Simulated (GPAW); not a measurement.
Set up this calculation in GPAW 26.7.0, as an ASE script.

```
Task                : band structure
Functional          : PBEsol
Potentials or basis : PAW data sets generated in the run's folder for this functional
Cutoff              : 600 eV
Basis               : pw
k mesh              : 10 × 10 × 6
Occupations         : fermi-dirac, width 0.05 eV
Spin                : no spin polarisation
Maxiter             : 150
Band path           : GXSRAZGYX1A1TY,ZT
Band points         : 80
```

Crystal: TiMo.

```xyz
2
Lattice="1.5936 -2.3604 0.0000 1.5936 2.3604 0.0000 0.0000 0.0000 4.2507" Properties=species:S:1:pos:R:3 pbc="T T T"
Mo    0.0000    0.0000    0.0000
Ti    1.5936    0.0000    2.1254
```

The cell comes from a database or a generator and needn't be the stable form of this composition.

These files were run (other wordings do the same):

run.py

```python
from ase import Atoms
from ase.dft.bandgap import bandgap
from ase.io import write
from ase.units import GPa
from gpaw import GPAW, PW, setup_paths

setup_paths.insert(0, '.')

atoms = Atoms(['Mo', 'Ti'],
              cell=[[1.593572, -2.3604228448, 0.0],
                    [1.593572, 2.3604228448, 0.0],
                    [0.0, 0.0, 4.2507215034]],
              scaled_positions=[[0.0, 0.0, 0.0],
                                [0.5, 0.5, 0.5]],
              pbc=True)

calc = GPAW(mode=PW(600),
            xc='PBEsol',
            kpts={'size': (10, 10, 6), 'gamma': True},
            occupations={'name': 'fermi-dirac', 'width': 0.05},
            nbands=26,
            convergence={'density': 1e-05, 'energy': 1e-05},
            maxiter=150,
            txt='gpaw.txt')
atoms.calc = calc
energy = atoms.get_potential_energy()
forces = atoms.get_forces()
stress = atoms.get_stress()
calc.write('gs.gpw')
write('result.traj', atoms)
print(f'Energy: {energy:.6f} eV')
print('Forces (eV/A):')
print(forces.round(4))
print('Stress (GPa):', (stress / GPa).round(3))
print('Fermi level:', round(calc.get_fermi_level(), 4), 'eV')
print(f'Gap: {bandgap(calc)[0]:.4f} eV, direct: {bandgap(calc, direct=True)[0]:.4f} eV')

path = atoms.cell.bandpath('GXSRAZGYX1A1TY,ZT', npoints=80, eps=1e-4)
bs_calc = calc.fixed_density(kpts=path, symmetry='off', nbands=38,
                             convergence={'bands': 'CBM+6.0', 'eigenstates': 1e-6}, txt='bands.txt')
bs = bs_calc.band_structure()
bs.write('bs.json')
print(f'Gap on the path: {bandgap(bs_calc)[0]:.4f} eV')
```

Potentials or basis: PAW data sets generated in the run's folder for this functional, pw.

Command:

```console
$ gpaw-setup -f PBEsol Mo Ti
$ OMP_NUM_THREADS=1 python run.py
```

Results of the run:

```
Pressure                : -6.8 GPa
Band gap along the path : none (metal or under the smearing width)
```

Run time: 90 s on 1 thread of Arm Neoverse V2, with other jobs on the host, peak memory 0.32 GiB.
